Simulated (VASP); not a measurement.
**CaF2: single point with r2SCAN**

CaF2:

```xyz
3
Lattice="3.6887 0.0000 0.0000 0.0000 3.6887 0.0000 0.0000 0.0000 3.0191" Properties=species:S:1:pos:R:3 pbc="T T T"
Ca    0.0000    0.0000    1.5096
F     0.0000    1.8443    0.0000
F     1.8443    0.0000    0.0000
```

The cell comes from a database or a generator and needn't be the stable form of this composition.

The cell isn't the ideal one: functional r2SCAN, strained and moved within the space group.

| Item | Value |
| --- | --- |
| Program | VASP 6.6.1 |
| Task | single point |
| Functional | r2SCAN |
| Potentials or basis | VASP PAW PBE potentials, release 64 (Ca_sv, F) |
| Cutoff | 520 eV |
| k mesh | 6 × 6 × 8 |
| Occupations | gaussian, width 0.02 eV |
| Spin | no spin polarisation |

The pressure is -0.3 GPa and the band gap on the k mesh is 5.75 eV, indirect (least direct gap 6.36 eV).

Stress tensor (GPa, compression positive):
```
 0.71  0.00  0.00
 0.00  0.71  0.00
 0.00  0.00 -2.21
```

Levels at points of the mesh, in eV from the valence-band top:
```csv
k point,band 10,band 11,band 12,band 13,band 14,band 15
"(0.00, 0.00, 0.00)",-1.18,-0.61,-0.61,5.75,7.48,8.47
"(0.50, 0.00, 0.00)",-1.66,-1.49,-1.36,7.15,8.83,9.17
"(0.50, 0.50, 0.00)",-1.73,-1.09,-0.08,8.12,8.38,10.94
"(0.00, 0.00, 0.50)",-2.61,-0.58,-0.58,9.25,9.74,10.39
"(0.50, 0.00, 0.50)",-1.84,-1.45,-1.19,8.86,9.17,10.13
"(0.50, 0.50, 0.50)",-2.19,-0.81,0.00,6.93,8.85,8.85
```

It took 63 s on 1 thread of Intel(R) Xeon(R) Platinum 8559C (Emerald Rapids) (shared host), peak memory 0.18 GiB.

Caveat: the PAW data sets were made with another functional, which shifts forces and pressure a little. A k mesh can miss the band edges.
